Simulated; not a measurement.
The system is YZn.

```
Y Zn
1.0
     3.56000    0.00000    0.00000
     0.00000    3.56000    0.00000
     0.00000    0.00000    3.56000
Y Zn
1 1
Direct
  0.00000 0.00000 0.00000
  0.50000 0.50000 0.50000
```

Base run:

| Property | Result |
| --- | --- |
| Program | unnamed code |
| Functional | PBEsol |
| Potentials or basis | all-electron LAPW, scalar-relativistic |
| Cutoff | 181 eV (chosen from the basis error) |
| Basis error allowed | 0.001 eV/atom |
| k mesh | 8 × 8 × 8 |
| Occupations | gaussian, width 0.02 eV |
| Spin | no spin polarisation |

Its results: band gap on the k mesh none (metal or under the smearing width); pressure -2.0 GPa.

**Question.** The run is repeated on the same cell with these changes: functional from PBEsol to PBE; occupations from gaussian, width 0.02 eV to gaussian, width 0.1 eV. What comes out?

**Answer.** Band gap on the k mesh none (metal or under the smearing width); pressure 1.1 GPa.

Wall-clock times with 2 atoms in the input: PBE single point, 6.6 s; PBEsol single point, 7.4 s. They ran on one thread of Arm Neoverse V2. Each time covers all that its run computed. The hosts were shared, so the times are rough. The program was a development build.
